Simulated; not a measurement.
**Two inputs for CaWO₄**

Cell: a COD entry (listed for 2.0 GPa), atoms as given.

```cif
data_CaWO4
_symmetry_space_group_name_H-M 'I4_1/a:1'
_symmetry_Int_Tables_number 88
_cell_length_a 5.1936
_cell_length_b 5.1936
_cell_length_c 11.2550
_cell_angle_alpha 90.000
_cell_angle_beta 90.000
_cell_angle_gamma 90.000
loop_
_atom_site_label
_atom_site_type_symbol
_atom_site_symmetry_multiplicity
_atom_site_Wyckoff_symbol
_atom_site_fract_x
_atom_site_fract_y
_atom_site_fract_z
Ca Ca 4 a 0.0000 0.5000 0.2500
W W 4 b 0.5000 0.0000 0.2500
O O 16 f 0.6523 0.7545 0.3429
```

One atom of each set is listed; the run and its k-mesh use a cell of 12 atoms with edges of 6.72, 6.72, 6.72 Å.

Reference run. Computed with an electronic-structure code: DFT, PBE, plane waves and PAW, scalar-relativistic, 420 eV cutoff, Γ-centred 6×6×6 k-points, Fermi–Dirac smearing 0.02 eV.

Q: The input is changed as follows: `total_charge`: not typed → 6; `scf.max_iter`: not typed → 75. What happens to V_zz (10²¹ V/m²) and η?

A: 

| site | V_zz reference | η reference | V_zz changed | η changed |
| --- | --- | --- | --- | --- |
| Ca | -2.32 | 0.00 | -1.65 | 0.00 |
| W | 3.51 | 0.00 | 1.35 | 0.00 |
| O | 2.68 | 0.41 | 8.92 | 0.84 |

The largest change of V_zz along a kept axis is on W, from 3.51 to 1.35. The whole tensor moves most on O, by 10.68 along its most changed direction. In per cent, |V_zz| changes by -29 on Ca, -62 on W (all sites that start above 2, bar those whose gradient vanishes or changes sign or whose main axis turns by over 40°). On O the largest principal value lies along another axis in the second run, so the two V_zz can't be compared directly. The changed cell holds a charge of +6 on a uniform background, so it isn't the neutral crystal. The gap no longer holds the Fermi energy in the changed run, so its gradients also hang on the k-mesh and the smearing. SCF iterations: 6 and 10. The changed input holds a charge that the system can't hold, so its numbers aren't properties of the crystal.

On the reference run: The largest force is 1.5 eV/Å, so the atoms aren't at the calculated equilibrium and relaxing them would move these values. Without spin–orbit coupling the gradients at and beside W can be off by some per cent, at some sites by more.

Of two timed runs behind this (inputs of 12 atoms), the shorter needed 23 s of wall time and the longer 26 s, on one thread of Arm Neoverse V2. Launch command: `dft run input.yaml --threads 1 --pin off --max-ram 2560MiB --backend cpu --events-out ev --progress --plain --runs-dir out`. The hosts were shared, so the times are rough. The program was a development build.
